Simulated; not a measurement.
Runs of the program on ZrO2. Symmetry: P4_2/mnm, No. 136, tetragonal system. The conventional cell has a = 4.868 Å, b = 4.868 Å, c = 3.259 Å, α = 90.00°, β = 90.00°, γ = 90.00°. Zr (site symmetry mmm) has 6 O at 2.10 to 2.11 Å as nearest neighbours. O (site symmetry m2m) has 3 Zr at 2.10 to 2.11 Å as nearest neighbours. Measurements of this composition are mostly on another form, of space group No. 14.

| task | level | U | hubbard projectors | double counting | points for each segment of the path | gap on the mesh (eV) | pressure (GPa) | largest force (eV/Å) |
| --- | --- | --- | --- | --- | --- | --- | --- | --- |
| density of states | PBEsol+U | Zr d U = 8 eV | ortho-atomic (the default) | fll (the default) | - | 4.70 | 6.7 | 0.09 |
| density of states | PBEsol+U | Zr d U = 2 eV | ortho-atomic (the default) | fll (the default) | - | 3.85 | -0.8 | 0.08 |
| density of states | PBEsol+U | Zr d U = 5 eV | ortho-atomic (the default) | fll (the default) | - | 4.32 | 2.7 | 0.09 |
| density of states | PBEsol+U | Zr d U = 4 eV | ortho-atomic (the default) | fll (the default) | - | 4.16 | (b) | 0.09 |
| density of states | PBEsol+U | Zr d U = 6 eV | ortho-atomic (the default) | fll (the default) | - | 4.46 | 3.9 | 0.09 |
| density of states | PBEsol | - | - | - | - | 3.55 | -2.8 | (a) |
| density of states | PBEsol+U | Zr d U = 3 eV | ortho-atomic (the default) | fll (the default) | - | 4.00 | 0.3 | 0.08 |
| band structure | PBE | - | - | - | 14 | 3.62 | 3.0 | 0.01 |

Alike in all rows: potentials or basis built-in PAW; no spin polarisation; cell as given; k mesh 5 × 5 × 6; cutoff (eV) 420; smearing fermi-dirac 0.05 eV.

Task: Estimate the missing entries.

Result: (a) 0.06; (b) 1.5.

Caveats: odd divisions of the mesh miss points on the zone boundary, where band edges often lie, so the gap on the mesh can be too wide (some runs); the PAW data sets come from PBE, with cores solved anew for the run's functional, which leaves a small shift of forces and pressure (some runs).

A k mesh can miss the band edges, and the runs leave out spin-orbit coupling on Zr.

Cost: 8 timed runs behind this (inputs of 6 atoms) took 4.1 to 9.2 s of wall time each (median 5.5 s), on 2 threads of Arm Neoverse V2. For example: PBE band structure, 9.2 s. Launch command: `dft run input.yaml --threads 2 --pin off --max-ram 5632MiB --backend cpu --events-out ev --progress --plain --runs-dir out`. The hosts were shared, so the times are rough. The program was a development build.
